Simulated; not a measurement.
# Z2 indices of HfSeS (computed with an electronic-structure code)

Space group P3m1 (No. 156), 3 atoms in the cell of the first input below: a = 3.695 Å, b = 3.695 Å, c = 6.306 Å, α = 90.00°, β = 90.00°, γ = 120.00°.

The structure comes from the Materials Project database of computed cells (whether it is a measured phase wasn't checked), with its volume kept and shape and atoms relaxed; such computed volumes mostly lie a few per cent over measured ones, and more in layered crystals (pressure 0.8 GPa with this functional, without spin–orbit coupling). Functional: PBE.

Input:

```yaml
crystal:
  lattice:
    - [3.6953906765, 1.0e-10, 0.0]
    - [-1.8476953383, 3.2003022027, 0.0]
    - [0.0, 0.0, 6.3057996164]
  atoms:
    - { symbol: Hf, position: [0.0, 0.0, 0.9875676232] }
    - { symbol: S, position: [0.6666666667, 0.3333333333, 0.76632544] }
    - { symbol: Se, position: [0.3333333333, 0.6666666667, 0.2461069368] }
basis:
  ecutwfc: 420
  ecutrho_ratio: 4
kpoints:
  mp_grid: { grid: [6, 6, 4] }
hamiltonian:
  xc: pbe
scf:
  occupations: { method: gaussian, width: 0.05 }
output:
  forces: true
  stress: true
  eigenvalues: true
  populations: true
  topological_invariants: true
magnetization:
  noncollinear: true
  spin_orbit: true
```

```bash
dft run input.yaml --threads 4 --pin off --max-ram 9216MiB --backend cpu --events-out ev --progress --plain --runs-dir out
```

Time: 89 s on 4 threads of Arm Neoverse V2, on a shared host, peak memory 0.95 GiB.

Without spin–orbit coupling the gap on a 10×10×6 mesh is 0.68 eV. With it, in a separate run (self-consistent on 8×8×4, bands on 14×14×8), a gap of 0.55 eV parts the filled from the empty bands (a gap on a mesh is an upper bound, as the edges may lie between its points, so gaps on unlike meshes don't measure the coupling's effect alone). The indices are those of the lowest 48 bands, and their direct separation from the next band is open. They come from Wilson loops on the time-reversal planes.

**Question.** The cell is scaled in volume by 0.96 and 1.05 with the atoms carried along. Do the indices change?

**Answer.** No.

```csv
volume ratio,pressure with spin–orbit coupling (GPa),smallest direct separation sampled (eV),at k,separation,Z2
0.96,4.6,1.371,0.00 0.00 0.00,open,(0;000)
1.00,0.8,1.405,0.00 0.00 0.00,open,(0;000)
1.05,-3.0,1.432,0.00 0.00 0.00,open,(0;000)
```

Caveats: Kohn–Sham gaps are too small; Z2 indices don't see topology that rests on crystal symmetry, and an even number of inversions cancels; atoms feel forces of up to 0.48 eV/Å at volume ratio 0.96; atoms feel forces of up to 0.56 eV/Å at volume ratio 1.05.

HfSeS is topologically trivial in both the strong and weak Z2 sense at all three volumes. The smallest sampled direct separation lies at Γ throughout and rises steadily from 1.371 to 1.432 eV on expansion, so neither compression nor stretching brings the bands near an inversion. This fits the ionic picture of formally tetravalent, d⁰ hafnium, with filled bands mainly of chalcogen p character and empty ones mainly of Hf 5d. Spin–orbit coupling splits and mixes these states but doesn't exchange their order across the gap. The slight widening on expansion probably reflects weaker overlap between chalcogen p orbitals, including across the layers, which lowers the top of the valence band at Γ.

At the unscaled volume the gap of 0.55 eV is far below the direct separation, which points to an indirect gap. The indices depend only on the direct separation and would survive an overlap of band edges at different k, so their constancy alone doesn't show that the scaled crystals remain insulating.
